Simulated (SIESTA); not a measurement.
MoPt under changes of volume

One of the cells (15.605 Å³/atom); the others are scaled copies at fixed shape and fractional positions:

```
Pt Mo
1.0
     2.82147    0.00000    0.00000
    -1.41074    2.44347    0.00000
     0.00000    0.00000    4.52709
Pt Mo
1 1
Direct
  0.33333 0.66667 0.50000
  0.66667 0.33333 0.00000
```

The cell comes from a database or a generator and needn't be the stable form of this composition.

```yaml
Program: SIESTA 5.4.2
Functional: LDA
Potentials_or_basis: PseudoDojo 0.4 standard (LDA files)
Basis: DZP (energy shift 0.003 Ry; two zetas on semicore shells)
Grid_cutoff: 800 Ry
Energy_shift: 0.003 Ry
k_mesh: 11 × 11 × 6
Occupations: fermi-dirac, width 0.05 eV
Spin: no spin polarisation
```

```csv
volume (Å³/atom),energy over the lowest point (meV/atom),pressure (GPa)
14.669,2.84,5.0
14.981,0.00,-1.9
15.293,9.80,-8.0
15.605,30.78,-13.3
15.917,?,?
16.230,100.95,-22.2
16.542,147.93,-25.8
```

Q: What does the run at 15.917 Å³/atom give?

A: Energy over the lowest point 61.56 meV/atom; pressure -18.1 GPa.

Worked out: A Birch-Murnaghan fit of order 3 (a polynomial in V^(-2/3)) to the other rows has its minimum at 14.89 Å³/atom with B0 = V·E''(V) = 321 GPa and B' = 5.1 at fixed shape and positions, which overstates the stiffness. It gives 61.48 meV/atom at 15.917 Å³/atom, against the run's 61.56, and -dE/dV = -18.1 GPa, against -18.1.

Energies are extrapolated to zero smearing.

Caveats: short orbitals over semicore shells can move pressures by several GPa; the basis of atomic orbitals isn't converged, which shifts pressures, moduli and gaps.

Cost: 7 timed runs behind this (LDA single point; inputs of 2 atoms) took 93 s to 1.8 min of wall time each (median 99 s), on one thread of Arm Neoverse V1. Launch command of the longest: `siesta MoPt.fdf > MoPt.out 2>&1`. The hosts were shared with other jobs.
